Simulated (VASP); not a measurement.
# GeSe: single point with PBEsol

The system is GeSe.

```xyz
2
Lattice="0.0000 2.8085 2.7804 2.8085 0.0000 2.7804 2.8085 2.8085 0.0000" Properties=species:S:1:pos:R:3 pbc="T T T"
Ge    0.0000    0.0000    0.0000
Se    2.8085    2.8085    2.7804
```

Measurements of this composition are mostly on another form, of space group No. 62.

The cell isn't the ideal one: strain -0.0100 x Voigt [0, 0, 1, 0, 0, 0], atoms carried along.

```json
{
 "Program": "VASP 6.6.1",
 "Task": "single point",
 "Functional": "PBEsol",
 "Potentials or basis": "VASP PAW PBE potentials, release 64 (Ge_d, Se)",
 "Cutoff": "520 eV",
 "k mesh": "10 × 10 × 10",
 "Occupations": "gaussian, width 0.03 eV",
 "Spin": "no spin polarisation",
 "Dipole correction": "no",
 "Further INCAR settings": "ALGO = Fast; EDIFF = 1e-06; NBANDS = 17"
}
```

```json
{
  "Pressure": "-1.3 GPa",
  "Band gap on the k mesh": "0.24 eV, direct"
}
```

Stress tensor (GPa, compression positive):
```
-1.89  0.00  0.00
 0.00 -1.89  0.00
 0.00  0.00 -0.20
```

Levels at points of the mesh, in eV from the valence-band top:
```tsv
k point	band 7	band 8	band 9	band 10	band 11	band 12	band 13	band 14
(0.00, 0.00, 0.00)	-5.40	-2.38	-2.25	-2.25	4.05	4.05	4.34	5.92
(0.50, 0.00, 0.00)	-9.55	-2.06	-2.04	0.00	0.24	0.62	0.67	9.36
(0.50, 0.50, 0.00)	-7.35	-6.48	-4.21	-4.21	2.68	5.70	5.70	7.19
(0.50, 0.00, 0.50)	-7.28	-6.46	-4.25	-4.11	2.72	5.60	5.90	7.00
```

It took 50 s on 1 thread of Intel(R) Xeon(R) Platinum 8488C (Sapphire Rapids), with other jobs on the host, peak memory 0.22 GiB.

Caveat: the PAW data sets were made with another functional, which shifts forces and pressure a little. A k mesh can miss the band edges.
